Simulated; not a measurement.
## Te2Mo: relaxation of cell and atoms with RPBE

Te2Mo:

```xyz
12
Lattice="6.3464 0.0000 0.0000 0.0000 3.4942 0.0000 -0.5490 0.0000 14.8562" Properties=species:S:1:pos:R:3 pbc="T T T"
Te    0.1800    1.7471    5.9631
Te    5.6131    0.0000    8.8977
Te    3.4010    0.0000    5.3789
Te    2.3947    1.7471    9.4823
Te    0.5021    0.0000    2.0490
Te    5.2987    1.7471   12.8023
Te    3.6338    1.7471    1.4641
Te    2.1666    0.0000   13.3877
Mo    1.7506    0.0000    7.5295
Mo    4.0433    1.7471    7.3318
Mo    1.1482    1.7471    0.0970
Mo    4.6525    0.0000   14.7535
```

The cell is a database's computed one.

```yaml
Program: an electronic-structure code
Task: relaxation of cell and atoms
Functional: RPBE
Potentials_or_basis: built-in PAW
Cutoff: "420 eV (not typed: the program's choice for these potentials)"
k_mesh: 3 × 6 × 2
Occupations: fermi-dirac, width 0.05 eV
Spin: no spin polarisation
```

```yaml
Relaxed_volume: 34.94 Å³/atom
Relaxed_cell: a = 6.418 Å, b = 3.499 Å, c = 18.679 Å, α = 90.00°, β = 91.35°, γ = 90.00°
Space_group_after_relaxing_to_0.05_Å: P2_1/m (No. 11)
Energy_gained_by_relaxing: 27.4 meV/atom
Ionic_steps: 15
Pressure_after_relaxing: 0.0 GPa
Band_gap_on_the_k_mesh: none (metal or under the smearing width)
```

Step by step:
```csv
step,energy change (eV),largest force (eV/Å),volume (Å³)
1,0.0000,0.3308,329.45
2,-0.1132,0.0891,342.79
3,-0.1651,0.0781,350.73
4,-0.2210,0.0696,361.71
5,-0.2590,0.1367,378.52
6,-0.2628,0.0199,382.98
7,-0.2631,0.0013,382.42
8,-0.2907,0.0016,382.42
9,-0.3033,0.0088,389.74
10,-0.3187,0.0312,406.47
11,-0.3210,0.0051,411.19
12,-0.3203,0.0285,421.88
13,-0.3214,0.0122,418.91
14,-0.3214,0.0007,419.31
15,-0.3284,0.0006,419.31
```

Final structure:
```
CELL_PARAMETERS angstrom
6.41816 0.00000 0.02198
0.00000 3.49853 0.00000
-0.50377 0.00000 18.67232
ATOMIC_POSITIONS crystal
Te 0.06435 0.50000 0.42051
Te 0.93520 0.00000 0.57954
Te 0.57274 0.00000 0.38916
Te 0.42681 0.50000 0.61089
Te 0.08840 0.00000 0.11084
Te 0.91206 0.50000 0.88912
Te 0.57570 0.50000 0.07949
Te 0.42475 0.00000 0.92046
Mo 0.31931 0.00000 0.50494
Mo 0.68024 0.50000 0.49511
Mo 0.18137 0.50000 0.00489
Mo 0.81908 0.00000 0.99506
```

Levels at points of the mesh, in eV from the Fermi level:
| k point | band 88 | band 89 | band 90 | band 91 | band 92 | band 93 | band 94 | band 95 | band 96 | band 97 |
| --- | --- | --- | --- | --- | --- | --- | --- | --- | --- | --- |
| (0.00, 0.00, 0.00) | -0.56 | -0.32 | -0.29 | 0.20 | 0.21 | 0.64 | 0.66 | 1.06 | 1.06 | 1.61 |
| (0.00, 0.00, -0.50) | -0.56 | -0.30 | -0.30 | 0.20 | 0.21 | 0.65 | 0.65 | 1.06 | 1.06 | 1.65 |
| (0.00, -0.50, 0.00) | -1.57 | -1.38 | -1.38 | -1.37 | -1.37 | 1.16 | 1.16 | 1.16 | 1.16 | 1.42 |
| (0.00, -0.50, -0.50) | -1.57 | -1.38 | -1.38 | -1.37 | -1.37 | 1.16 | 1.16 | 1.16 | 1.16 | 1.42 |

Wall time 4.9 min on 4 threads of Arm Neoverse V2 (shared host), peak memory 1.5 GiB.

Caveat: the volume moved by over 15 %; the plane-wave basis is chosen anew once the cell has moved, so the energies of steps on either side of that aren't comparable; this functional lacks dispersion, which binds the layers, so the pressure and a relaxed spacing across them are unreliable, and here the layers came unbound; the PAW data sets come from PBE, with cores solved anew for the run's functional, which leaves a small shift of forces and pressure. The run has no spin-orbit coupling, so splittings on Te are missing.
